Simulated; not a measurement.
# LaC2 (I4/mmm): notebook

The runs below take LaC2 through projected density of states, with PBE0, r2SCAN0.

Program: an electronic-structure code. These are calculated values, not measurements. Logs are shortened: lines on timing, memory, paths and dates and some standing lists are left out, and cuts for length are marked.

**1. The structure**

The structure is tetragonal, space group I4/mmm (No. 139). The conventional cell has a = 3.934 Å, b = 3.934 Å, c = 6.572 Å, α = 90.00°, β = 90.00°, γ = 90.00°. La (site symmetry 4/mmm) has 10 C at 2.65 to 2.85 Å as nearest neighbours. C (site symmetry 4mm) has 1 C at 1.27 Å as nearest neighbours.

**2. Projected density of states, PBE0**

Input file input.yaml:

```yaml
crystal:
  lattice:
    - [-1.967, 1.967, 3.286]
    - [1.967, -1.967, 3.286]
    - [1.967, 1.967, -3.286]
  atoms:
    - { symbol: La, position: [0.0, 0.0, 0.0] }
    - { symbol: C, position: [0.597, 0.597, 0.0] }
    - { symbol: C, position: [0.403, 0.403, 0.0] }
hamiltonian:
  xc: pbe0
  pseudopotentials: { kind: paw }
kpoints:
  mp_grid: { grid: [6, 6, 6] }
scf:
  occupations: { method: fermi_dirac, width: 0.05 }
  n_extra_bands: 7
output:
  forces: true
  stress: true
  eigenvalues: true
  dos: { projected: true, de: 0.05 }
```

Potentials or basis: built-in PAW.

Command:

```console
$ dft run input.yaml --threads 2 --pin off --max-ram 5632MiB --backend cpu --events-out ev --progress --plain --runs-dir out
```

The log of the run:

```text
Warning: output.stress: scf.convergence.dr2_threshold = 1e-7 eV (the SCF's general default) is looser than the 3e-10 eV advised for a printed stress (1e-10 eV for each atom of the cell: 3). What an SCF threshold leaves in a stress goes as its square root, and in the free energy as the threshold itself, and one threshold admits the most on a small cell: of the crystals measured, under no hybrid functional and no lock of the moments, on runs that ended without the residual-converged pass, on stresses that held no estimate of that error, the worst erred by over 100 MPa in a component at 1e-7 eV an atom and by under 5 at 1e-10. Set scf.convergence.dr2_threshold to 3e-10 eV or tighter. The threshold is an SCF's pass mark: one that does not reach it within its budget of iterations ends unconverged, or closes short of it on a stop that the run arms, and scf.convergence.dr2_threshold's page says what that costs each kind of run
Warning: output.stress: scf.exx.energy_threshold = 1e-6 eV is looser than the 3e-8 eV advised for a stress under a hybrid functional (1e-8 eV for each atom of the cell: 3). Every SCF of the exchange loop can meet its threshold on dr2 while the loop round them stops early: no threshold on dr2 bounds what that leaves in the stress. Set scf.exx.energy_threshold to 3e-8 eV or tighter. The threshold is the loop's pass mark: a loop that does not reach it within its budget of cycles ends unconverged, and scf.exx.energy_threshold's page has the law
Warning: RAYON_NUM_THREADS=2 ignored (pool sized by the plan → 2); use --threads N
La: projections on atomic orbitals take those of the free atom [Kr 4d10] 4f0 5s2 5p6 5d1 6s2, of charge +0.00 (hamiltonian.pseudopotentials.projection_atoms); the dataset's partial waves leave at most 1.9e-5 of an orbital's norm unspanned inside its sphere
scf.n_extra_bands = 7 over 10 filled bands (N_el = 19.0): the run solves 17 bands
Engine: dft, aarch64-unknown-linux-gnu
Pseudopotentials: kind: paw
Pseudopotential: La, paw, valence charge 11, recommended cutoff 420 eV (normal), La.paw
Pseudopotential: C, paw, valence charge 4, recommended cutoff 420 eV (normal), C.paw
Functional definition: PBE0
  parameter a = 0.25
  parameter kappa = 0.804
  parameter beta = 0.06672455060314922
  exchange = (1 - a)*pbe_x(kappa = kappa, mu = beta*pi^2/3) + a*exact_x
  correlation = pbe_c(beta = beta)
Crystal: 3 atoms, lattice volume = 50.855 Å³
Basis set: ecut = 420 eV, 1007 PW (Γ), exchange–correlation on 60×60×60 points (8 copies of the dense FFT grid, shifted against one another)
Bands: 17, of which v1, the nominal top of the filled ones, is band 10 counted from 1 (9 counted from 0)
Symmetry: 16 space group operations
Space group: I4/mmm (ITA 139), of the structure as read, at distance tolerance 3.7e-5 Å
k-points: 30 of 216
Non-local potential: La, projectors of the file, l = 0: 3, l = 1: 2, l = 2: 2, l = 3: 3
Non-local potential: C, projectors of the file, l = 0: 2, l = 1: 2, l = 2: 1
PAW form: soft (Blöchl's): semilocal exchange-correlation on the pseudo side does not see the compensation charge
PAW frozen core: La, regenerated for the run's functional, and the local potential with it (the file was generated under x = pbe(κ = 0.804, μ = 0.2195149727645171), c = pbe(β = 0.06672455060314922))
PAW frozen core: C, regenerated for the run's functional, and the local potential with it (the file was generated under x = pbe(κ = 0.804, μ = 0.2195149727645171), c = pbe(β = 0.06672455060314922))
PAW one-centre angular grid: La, 590 points (default); XC on 64 Gauss nodes
PAW one-centre angular grid: C, 110 points (default); XC on 64 Gauss nodes
Initial density: superposition of atomic densities (neutral atoms: chi_scale 0, normalization atom), corrected by the library's trained network
Initial wavefunctions: pseudopotential atomic-orbital guess
Functional: x = pbe(κ = 0.804, μ = 0.2195149727645171), c = pbe(β = 0.06672455060314922), warm-up for x = 0.75 pbe(κ = 0.804, μ = 0.2195149727645171) + 0.25 exact, c = pbe(β = 0.06672455060314922)
SCF iter   1: F=—  HF=-6752.430490 eV  |F-HF|=—  |Δ(HF+E_count)|=         —  Δρ=2.64e-3  dr2=5.85e-3  ethr=1.77e-3  ⟨swp⟩=5.1  Hψ=2313  notcnv=0
preconditioner: auto → Kerker (q_TF=auto, 2.315 Å⁻¹)  [metal: Δε(μ)=0.066 eV  Ē_g=11.711 eV  σ=0.050 eV  W_gap=0.30  n_scr=14 (ndim 8)  ℏωp=21.5 eV  f_vac=0.000  D(μ)=2.07/eV (n_scr^D=14)]
SCF iter   2: F=—  HF=-6752.432511 eV  |F-HF|=—  |Δ(HF+E_count)|=   2.02e-3  Δρ=1.39e-3  dr2=1.64e-3  ethr=3.08e-5  ⟨swp⟩=4.2  Hψ=1348  notcnv=0
iter 3 solved again at ethr=6.84e-7 eV; its pass at ethr=8.65e-6 eV (dr2=1.30e-4 eV) is discarded
SCF iter   3: F=—  HF=-6752.433133 eV  |F-HF|=—  |Δ(HF+E_count)|=   6.22e-4  Δρ=4.82e-4  dr2=1.34e-4  ethr=6.84e-7  ⟨swp⟩=2.2  Hψ=2220  notcnv=0
SCF iter   4: F=—  HF=-6752.433146 eV  |F-HF|=—  |Δ(HF+E_count)|=   1.30e-5  Δρ=1.63e-4  dr2=2.21e-5  ethr=6.84e-7  ⟨swp⟩=3.2  Hψ=974  notcnv=0
SCF iter   5: F=—  HF=-6752.433147 eV  |F-HF|=—  |Δ(HF+E_count)|=   1.14e-6  Δρ=6.22e-5  dr2=2.87e-6  ethr=1.16e-7  ⟨swp⟩=3.4  Hψ=938  notcnv=0
SCF iter   6: F=—  HF=-6752.433148 eV  |F-HF|=—  |Δ(HF+E_count)|=   3.09e-7  Δρ=2.35e-5  dr2=4.53e-7  ethr=1.51e-8  ⟨swp⟩=4.3  Hψ=1188  notcnv=0
SCF iter   7: F=—  HF=-6752.433148 eV  |F-HF|=—  |Δ(HF+E_count)|=   7.43e-8  Δρ=7.78e-6  dr2=5.68e-8  ethr=2.39e-9  ⟨swp⟩=3.2  Hψ=934  notcnv=0
SCF iter   8: F=-6752.433148 eV  HF=-6752.433148 eV  |F-HF|=2.91e-11  |Δ(HF+E_count)|=  8.79e-10  Δρ=1.25e-6  dr2=6.71e-10  ethr=2.99e-10  ⟨swp⟩=4.4  Hψ=1112  notcnv=0
SCF 1 converged in 8 iterations: F = -6752.433148 eV  dr2 = 6.71e-10
Initial density: handed on by an earlier stage of this run
Initial wavefunctions: those handed on with the density
Functional: x = 0.75 pbe(κ = 0.804, μ = 0.2195149727645171) + 0.25 exact, c = pbe(β = 0.06672455060314922)
[... 72 lines left out ...]
preconditioner: auto → none  [insulator: Δε(μ)=0.212 eV  Ē_g=15.366 eV  σ=0.050 eV  W_gap=0.63  n_scr=14 (ndim 8)  ℏωp=21.5 eV  f_vac=0.000  D(μ)=0.43/eV (n_scr^D=0)]
SCF iter   2: F=—  HF=-6755.943987 eV  |F-HF|=—  |Δ(HF+E_count)|=   3.33e-6  Δρ=4.77e-5  dr2=6.52e-6  ethr=5.13e-8  ⟨swp⟩=3.0  Hψ=944  notcnv=0
iter 3 solved again at ethr=4.38e-10 eV; its pass at ethr=6.30e-9 eV (dr2=8.32e-8 eV) is discarded
SCF iter   3: F=—  HF=-6755.943987 eV  |F-HF|=—  |Δ(HF+E_count)|=   4.38e-8  Δρ=1.45e-5  dr2=5.41e-6  ethr=4.38e-10  ⟨swp⟩=4.1  Hψ=2007  notcnv=0
SCF iter   4: F=—  HF=-6755.944007 eV  |F-HF|=—  |Δ(HF+E_count)|=   1.99e-5  Δρ=1.01e-5  dr2=1.67e-6  ethr=4.38e-10  ⟨swp⟩=5.6  Hψ=1376  notcnv=0  defer=8
SCF iter   5: F=—  HF=-6755.944011 eV  |F-HF|=—  |Δ(HF+E_count)|=   4.04e-6  Δρ=4.13e-6  dr2=6.51e-7  ethr=4.38e-10  ⟨swp⟩=4.6  Hψ=1058  notcnv=0  defer=24
Mixer restart at iter 5: flushing history
SCF iter   6: F=—  HF=-6755.944013 eV  |F-HF|=—  |Δ(HF+E_count)|=   1.55e-6  Δρ=2.16e-6  dr2=2.80e-7  ethr=7.76e-11  ⟨swp⟩=5.7  Hψ=1494  notcnv=0  defer=17
SCF iter   7: F=—  HF=-6755.944013 eV  |F-HF|=—  |Δ(HF+E_count)|=   6.65e-7  Δρ=1.68e-6  dr2=1.28e-7  ethr=8.89e-12  ⟨swp⟩=5.5  Hψ=1367  notcnv=0  defer=24
SCF iter   8: F=-6755.944014 eV  HF=-6755.944014 eV  |F-HF|=2.57e-10  |Δ(HF+E_count)|=   5.57e-7  Δρ=6.19e-7  dr2=3.63e-9  ethr=5.45e-12  ⟨swp⟩=5.4  Hψ=1470  notcnv=0  defer=21
SCF 8 converged in 8 iterations: F = -6755.944014 eV  dr2 = 3.63e-9
  Residual-converged pass: ⟨swp⟩=2.0  Hψ=662  notcnv=0  max |occ|·‖R‖ = 6.4e-6 eV (tolerance 6.7e-6 eV)  dr2=3.63e-9  dr2_onsite=6.47e-12  max |Δocc| = 1.3e-12
hybrid outer 1: dexx = +6.176e-5 eV, tail = 1.43e-8 eV
Frozen-core exchange: fock
SCF iter   1: F=—  HF=-6755.944014 eV  |F-HF|=—  |Δ(HF+E_count)|=         —  Δρ=7.25e-7  dr2=4.03e-9  ethr=3.77e-10  ⟨swp⟩=9.3  Hψ=1613  notcnv=0
preconditioner: auto → none  [insulator: Δε(μ)=0.230 eV  Ē_g=15.364 eV  σ=0.050 eV  W_gap=0.66  n_scr=14 (ndim 8)  ℏωp=21.5 eV  f_vac=0.000  D(μ)=0.45/eV (n_scr^D=0)]
SCF iter   2: F=—  HF=-6755.944014 eV  |F-HF|=—  |Δ(HF+E_count)|=   8.35e-9  Δρ=3.71e-7  dr2=1.86e-9  ethr=2.06e-12  ⟨swp⟩=5.5  Hψ=1199  notcnv=0  defer=22
SCF iter   3: F=—  HF=-6755.944014 eV  |F-HF|=—  |Δ(HF+E_count)|=   8.30e-9  Δρ=6.61e-7  dr2=5.07e-10  ethr=1.00e-12  ⟨swp⟩=4.4  Hψ=1051  notcnv=0
SCF iter   4: F=-6755.944014 eV  HF=-6755.944014 eV  |F-HF|=1.82e-11  |Δ(HF+E_count)|=  1.89e-10  Δρ=1.57e-7  dr2=1.80e-11  ethr=1.00e-12  ⟨swp⟩=4.1  Hψ=1033  notcnv=0
SCF 9 converged in 4 iterations: F = -6755.944014 eV  dr2 = 1.80e-11
  Residual-converged pass: ⟨swp⟩=3.1  Hψ=1048  notcnv=0  max |occ|·‖R‖ = 2.6e-7 eV (tolerance 2.7e-7 eV)  dr2=1.53e-11  dr2_onsite=2.20e-13  max |Δocc| = 6.3e-14
hybrid outer 2: dexx = +5.819e-8 eV, tail = 7.61e-11 eV, Δε = 8.60e-4 eV (about 4.70e-5 eV left of the loop's levels), ΔF = 9.37e-5 eV/Å (tail 1.83e-5)
exact exchange: an outer loop of this run ended on a state whose frontier levels can be filled otherwise, and a further loop was made from that state with electrons moved between them. It converged no lower than the two loops' stops tell apart, in 12 SCF iterations, so its state is not used
hybrid SCF converged: 4 outer / 23 inner (+8 warm-up), last move |dexx| = 1.25e-9 eV, tail = 6.26e-10 eV
Stability not checked: this state was not tested for a lower state beside it, because the functional holds exact exchange (a hybrid, or Hartree-Fock), whose exchange loop this test does not read (fock_operator; see scf.lower_state_search)
Free energy (F): -6755.943999 eV
Frozen-core exchange: fock
Harris-Foulkes:  -6755.943999 eV  (|F-HF|=1.82e-12)
Internal energy: -6755.940137 eV  (E = F + TS)
E sigma→0 (E₀):  -6755.942068 eV
Entropy (-TS):   -0.003862 eV (-1.287 meV/atom)
Fermi energy:    10.776738 eV
--- Per-component energies (eV) ---
  E_band       = -62.511131
  E_kinetic    = 365.533191
  E_local      = -510.084271  (includes V_loc(G=0)·N_el)
  E_nonlocal   = 148.820942
  E_hartree    = 153.350521
  E_xc         = -181.853372
  E_vxc        = -205.685159  (∫ρ·V_xc dr)
  E_exx        = -46.858271  (= α·E_x^exact, valence–valence)
  E_paw        = -5622.888685  (= ΣΔE_a)
  E_vpaw       = -74.080357  (= ΣTr[D̂ρ^β])
  E_aug_tail   = 0.000012  (compensation charges beyond the density's cutoff)
  E_ewald      = -1061.750269
  E_core_change = -0.209934  (= ΣΔE_core)
  E_smearing   = -0.003862  (= −TS)
  E_closure    = 0.000000  (closes the sum)
  Σ components = -6755.943999   (vs F -6755.943999, Δ=-9.09e-13)
--- Forces (eV/Å), atoms counted from 1 ---
  atom   1  La     0.00000000     0.00000000     0.00000000
  atom   2  C      0.00000000    -0.00000000     0.36316521
  atom   3  C      0.00000000    -0.00000000    -0.36316521
  max |Σ_I F_I| component: 4.86e-17 eV/Å
--- Stress (GPa, compression-positive) ---
        0.220125       0.000000       0.000000
        0.000000       0.220125       0.000000
        0.000000      -0.000000       0.772088
  P = ⅓ Tr σ = 0.4041 GPa (4.041 kbar)
--- Band table (eV; the first three rows and the last of 30) ---
  k-point 0: bands = ["-25.2628", "-7.6274", "-7.6274", "-7.5097", "-6.9432", "4.0390", "4.0687", "6.1964", "6.1964", "10.4881", "10.4881", "11.7297", "13.8641", "14.4525", "14.5548", "15.5549", "15.6420"]
  k-point 1: bands = ["-25.2287", "-8.4634", "-7.7570", "-7.5709", "-6.0117", "3.8470", "4.1484", "5.1689", "6.0838", "9.4133", "12.2125", "12.8793", "14.4081", "15.0303", "15.4609", "15.5792", "15.6267"]
  k-point 2: bands = ["-25.1612", "-8.7246", "-8.0073", "-7.7004", "-6.1561", "3.7752", "4.6609", "5.2594", "6.1374", "8.0919", "14.4331", "14.7910", "14.9115", "15.1776", "15.4631", "15.5752", "15.7239"]
  k-point 29: bands = ["-25.1903", "-8.3518", "-7.8089", "-7.8089", "-6.8529", "3.4318", "5.9501", "5.9501", "6.3976", "9.5584", "15.1433", "15.2688", "15.2688", "15.2720", "15.3571", "15.3579", "15.7879"]
```

Wall time 1.8 min (2 threads of Arm Neoverse V2, shared host); peak memory 1.6 GiB.

Results:

```yaml
Free_energy: -6755.9440 eV
Pressure: 0.4 GPa
Largest_force: 0.363 eV/Å
Band_gap_on_the_k_mesh: none (metal or under the smearing width)
Density_of_states_at_the_Fermi_level: 0.71 states/eV per cell
```

Forces in eV/Å, atoms in the order of the input:
```
La   0.000  0.000  0.000
C    0.000  0.000  0.363
C    0.000  0.000 -0.363
```

States per cell in windows of 1 eV (zero at the Fermi level; states under -8 eV left out):
```
from (eV)  total  La 4f  C 2p  La 5d  C 2s  La 6s  La 5p
     -8.0   1.30   0.02  0.47   0.17  0.53   0.04   0.06
     -7.0   0.99   0.01  0.71   0.13  0.04   0.06   0.02
     -6.0   2.87   0.03  2.24   0.37  0.05   0.05   0.11
     -5.0   1.85   0.03  1.27   0.23  0.19   0.04   0.06
     -4.0   0.31   0.01  0.20   0.02  0.05   0.01   0.01
     -3.0   0.10   0.00  0.03   0.06  0.00   0.00   0.00
     -2.0   0.28   0.01  0.10   0.16  0.00   0.00   0.00
     -1.0   0.52   0.03  0.18   0.29  0.01   0.00   0.00
      0.0   0.85   0.08  0.25   0.48  0.01   0.00   0.00
      1.0   0.84   0.11  0.27   0.42  0.01   0.00   0.00
      2.0   1.57   0.39  0.53   0.57  0.01   0.00   0.00
      3.0   1.56   0.66  0.29   0.51  0.01   0.03   0.00
      4.0  10.04   8.12  0.16   1.52  0.05   0.07   0.00
      5.0   0.25   0.18  0.02   0.05  0.00   0.00   0.00
      6.0   0.00   0.00  0.00   0.00  0.00   0.00   0.00
      7.0   0.00   0.00  0.00   0.00  0.00   0.00   0.00
```

Caveat: the k mesh is coarse (spacing up to 0.38 Å⁻¹), so the values aren't converged, least of all with exact exchange; the magnetic or orbital state may not be the lowest; the PAW data sets come from PBE, with cores solved anew for the run's functional, which leaves a small shift of forces and pressure; the density of states is complete only up to the lowest level of the last band computed; the thresholds are loose for stress. The run has no spin-orbit coupling, so splittings on La are missing.

**3. Projected density of states, r2SCAN0**

input.yaml: that of step 2 with these lines changed.

```diff
@@ -10,3 +10,3 @@
 hamiltonian:
-  xc: pbe0
+  xc: r2scan0
   pseudopotentials: { kind: paw }
@@ -22 +22,5 @@
   dos: { projected: true, de: 0.05 }
+  write_density: true
+  write_potential: true
+  elf: true
+  volumetric_format: npy
```

Potentials or basis: built-in PAW.

Command:

```console
$ dft run input.yaml --threads 2 --pin off --max-ram 5632MiB --backend cpu --events-out ev --progress --plain --runs-dir out
```

It took 64 s on 2 threads of Arm Neoverse V2, shared host; peak memory 2.1 GiB.

It converged, with:

* Free energy: -6768.4952 eV
* Pressure: 0.6 GPa
* Largest force: 0.266 eV/Å
* Band gap on the k mesh: none (metal or under the smearing width)
* Density of states at the Fermi level: 0.64 states/eV per cell

Forces in eV/Å, atoms in the order of the input:
```
La   0.000  0.000  0.000
C    0.000  0.000  0.266
C    0.000  0.000 -0.266
```

Stress tensor (GPa, compression positive):
```
0.82 0.00 0.00
0.00 0.82 0.00
0.00 0.00 0.28
```

Levels at points of the mesh, in eV from the Fermi level:
| k point | band 6 | band 7 | band 8 | band 9 | band 10 | band 11 | band 12 | band 13 | band 14 | band 15 |
| --- | --- | --- | --- | --- | --- | --- | --- | --- | --- | --- |
| (0.00, 0.00, 0.00) | -7.24 | -7.04 | -4.89 | -4.89 | -0.50 | -0.50 | 0.90 | 3.12 | 3.72 | 3.75 |
| (0.00, 0.00, -0.50) | -7.40 | -5.58 | -5.42 | -4.83 | -3.35 | 3.39 | 4.19 | 4.42 | 4.52 | 4.69 |
| (0.00, -0.50, 0.00) | -9.07 | -6.89 | -6.47 | -4.25 | 1.87 | 2.78 | 3.84 | 4.09 | 4.38 | 4.44 |
| (-0.50, -0.50, -0.50) | -7.82 | -5.14 | -5.14 | -4.71 | -0.94 | 4.45 | 4.56 | 4.58 | 4.58 | 4.58 |

States per cell in windows of 1 eV (zero at the Fermi level; states under -8 eV left out):
```
from (eV)  total  La 4f  C 2p  La 5d  C 2s  La 6s  La 5p
     -8.0   0.30   0.01  0.11   0.03  0.14   0.01   0.01
     -7.0   2.13   0.02  1.60   0.30  0.05   0.09   0.04
     -6.0   2.60   0.04  2.00   0.31  0.08   0.04   0.11
     -5.0   1.26   0.02  0.83   0.14  0.17   0.04   0.05
     -4.0   0.01   0.00  0.00   0.00  0.00   0.00   0.00
     -3.0   0.16   0.00  0.06   0.10  0.00   0.00   0.00
     -2.0   0.34   0.02  0.12   0.19  0.01   0.00   0.00
     -1.0   0.55   0.04  0.19   0.30  0.01   0.00   0.00
      0.0   0.87   0.08  0.26   0.49  0.01   0.00   0.00
      1.0   0.90   0.13  0.29   0.43  0.01   0.00   0.00
      2.0   1.54   0.39  0.52   0.55  0.01   0.00   0.00
      3.0   1.54   0.67  0.24   0.52  0.02   0.03   0.00
      4.0  10.08   8.07  0.17   1.62  0.05   0.06   0.00
      5.0   0.00   0.00  0.00   0.00  0.00   0.00   0.00
      6.0   0.00   0.00  0.00   0.00  0.00   0.00   0.00
      7.0   0.00   0.00  0.00   0.00  0.00   0.00   0.00
```

Caveat: the k mesh is coarse (spacing up to 0.38 Å⁻¹), so the values aren't converged, least of all with exact exchange; the magnetic or orbital state may not be the lowest; the PAW data sets come from PBE, with cores solved anew for the run's functional, which leaves a small shift of forces and pressure; the density of states is complete only up to the lowest level of the last band computed; the thresholds are loose for stress. Spin-orbit coupling is left out, which matters for the levels of La.
